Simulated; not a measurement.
# Ag: generalised stacking fault

Computed with an electronic-structure code, DFT PBE, scalar-relativistic, plane waves, PAW. The runs took a 420 eV cutoff, a Γ-centred 18×18×4 mesh and Gaussian smearing (0.15 eV). No spin polarisation. Energies are free energies at this smearing, counted from the undisturbed cell; pressure is positive in compression.

Reference structure (as given, not relaxed at this level; it stands at 4.7 GPa):

```
Ag
1.0
     2.04310   -2.04310    0.00000
     2.04310    0.00000   -2.04310
     8.17240    8.17240    8.17240
Ag
6
Cartesian
  3.4050 -0.6812 -0.6812
  7.4912 7.4912 7.4912
  3.4050 1.3619 1.3619
  7.4912 3.4050 3.4050
  3.4050 3.4050 3.4050
  7.4912 5.4481 5.4481
```

The cut lies on the cell's a–b face, a (1 1 1) plane (indices in the standard cell, whose axes needn't be the Cartesian ones shown) of area 7.23 Å², between layers 2.36 Å apart. Vector c is tilted by f times 1·a + 1·b (length 5.005 Å) with the atoms' Cartesian places fixed: one unrelaxed fault a cell. The cell is metallic on the mesh throughout.

```csv
f,γ (mJ/m²)
0.0000,0
0.0833,141
0.1667,607
0.2500,1207
0.3333,1493
0.4167,1204
0.5000,612
0.5833,160
0.6667,24
0.7500,87
0.8333,135
0.9167,69
```

Problem. Predict the shear traction, the slope of γ along the slip (GPa) at each point.

Solution.
| f | shear traction, the slope of γ along the slip (GPa) |
| --- | --- |
| 0.0000 | 0.0 |
| 0.0833 | 7.3 |
| 0.1667 | 14.2 |
| 0.2500 | 12.5 |
| 0.3333 | -0.1 |
| 0.4167 | -12.5 |
| 0.5000 | -13.9 |
| 0.5833 | -7.0 |
| 0.6667 | 0.0 |
| 0.7500 | 2.1 |
| 0.8333 | -0.2 |
| 0.9167 | -2.5 |

Cost: 12 runs of about 21 core-minutes in all, on Intel Xeon Platinum 8175M (Skylake/Cascade Lake) (shared hosts).